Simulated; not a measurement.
The system is GdSi2Rh2.

```
Gd Rh Si
1.0
    -2.02712    2.02712    5.00637
     2.02712   -2.02712    5.00637
     2.02712    2.02712   -5.00637
Gd Rh Si
1 2 2
Cartesian
  0.0000 0.0000 0.0000
  2.0271 0.0000 2.5032
  0.0000 2.0271 2.5032
  0.0000 0.0000 3.7735
  0.0000 0.0000 6.2393
```

The cell is a database's computed one.

* Program: an electronic-structure code
* Task: relaxation of cell and atoms
* Functional: BLYP
* Dispersion: D4
* Potentials or basis: built-in PAW
* Cutoff: 420 eV (not typed: the program's choice for these potentials)
* k mesh: 9 × 9 × 9
* Occupations: fermi-dirac, width 0.05 eV
* Spin: collinear spin, ferromagnetic start
* Starting moments: [7.0, 0.6, 0.6, 0.0, 0.0] μB

At the start: volume 16.46 Å³/atom.

Question: How do energy, volume and symmetry change on relaxing?

Answer: It ends after 5 steps and the volume is 16.29 Å³/atom (-1.0 %); space group I4/mmm (No. 139, to 0.05 Å); moment 7.09 μB per cell.

Step by step:
| step | energy change (eV) | largest force (eV/Å) | volume (Å³) |
| --- | --- | --- | --- |
| 1 | 0.0000 | 0.3335 | 82.29 |
| 2 | -0.0112 | 0.1484 | 81.35 |
| 3 | -0.0128 | 0.0338 | 81.35 |
| 4 | -0.0129 | 0.0003 | 81.44 |
| 5 | -0.0125 | 0.0004 | 81.44 |

Final structure:
```cif
data_structure
_symmetry_space_group_name_H-M 'P 1'
_symmetry_Int_Tables_number 1
_cell_length_a 5.7276
_cell_length_b 5.7276
_cell_length_c 5.7276
_cell_angle_alpha 138.564
_cell_angle_beta 138.564
_cell_angle_gamma 60.040
_cell_volume 81.44
loop_
_atom_site_label
_atom_site_type_symbol
_atom_site_fract_x
_atom_site_fract_y
_atom_site_fract_z
_atom_site_occupancy
Gd1 Gd 0.00000 0.00000 0.00000 1
Rh1 Rh 0.25000 0.75000 0.50000 1
Rh2 Rh 0.75000 0.25000 0.50000 1
Si1 Si 0.37896 0.37896 0.00000 1
Si2 Si 0.62104 0.62104 0.00000 1
```

Caveat: the plane-wave basis is chosen anew once the cell has moved, so the energies of steps on either side of that aren't comparable; without U or exact exchange the f levels are misplaced, which can shift volumes; the PAW data sets come from PBE, with cores solved anew for the run's functional, which leaves a small shift of forces and pressure.

Cost: the BLYP+D4 cell relaxation behind this (5 atoms in its input) took 58 s of wall time on 2 threads of Intel Xeon 6975P-C (Granite Rapids), with a peak memory of 0.74 GiB. The command was `dft run input.yaml --threads 2 --pin off --max-ram 5632MiB --backend cpu --events-out ev --progress --plain --runs-dir out`. The host was shared with other jobs. The program was a development build.
